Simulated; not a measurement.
Crystal: YTe.

```
CELL_PARAMETERS angstrom
0.00000 3.04000 3.04000
3.04000 0.00000 3.04000
3.04000 3.04000 0.00000
ATOMIC_POSITIONS crystal
Te 0.00000 0.00000 0.00000
Y 0.50000 0.50000 0.50000
```

| Quantity | Value |
| --- | --- |
| Program | unnamed code |
| Task | relaxation of cell and atoms |
| Functional | r2SCAN |
| Potentials or basis | built-in PAW |
| Cutoff | 500 eV (not typed: the program's choice for these potentials) |
| k mesh | 8 × 8 × 8 |
| Occupations | fermi-dirac, width 0.05 eV |
| Spin | no spin polarisation |
| Hubbard terms | Y d U = 4 eV |

At the start: volume 28.09 Å³/atom.

**Question.** Where does the relaxation end?

**Answer.** It ends after 5 steps and the volume is 31.36 Å³/atom (+11.6 %); space group Fm-3m (No. 225, to 0.05 Å).

The path:
```csv
step,energy change (eV),largest force (eV/Å),volume (Å³)
1,0.0000,0.0000,56.19
2,-0.1282,0.0000,64.81
3,-0.1388,0.0000,63.12
4,-0.1392,0.0000,62.73
5,-0.1405,0.0000,62.73
```

Final structure:
```yaml
crystal:
  lattice:
    - [0.00000, 3.15362, 3.15362]
    - [3.15362, 0.00000, 3.15362]
    - [3.15362, 3.15362, 0.00000]
  atoms:
    - { symbol: Te, position: [0.00000, 0.00000, 0.00000] }
    - { symbol: Y, position: [0.50000, 0.50000, 0.50000] }
```

Caveat: the plane-wave basis is chosen anew once the cell has moved, so the energies of steps on either side of that aren't comparable; U without spin polarisation on a metal has little footing; the PAW data sets come from PBE, with cores solved anew for the run's functional, which leaves a small shift of forces and pressure; the U is typed as a test and isn't derived for this compound.

The r2SCAN+U cell relaxation behind this (2 atoms in its input) took 18 s on 2 threads of Arm Neoverse V1, with a peak memory of 0.59 GiB. Launch command: `dft run input.yaml --threads 2 --pin off --max-ram 5632MiB --backend cpu --events-out ev --progress --plain --runs-dir out`. The host was shared with other jobs. The program was a development build.
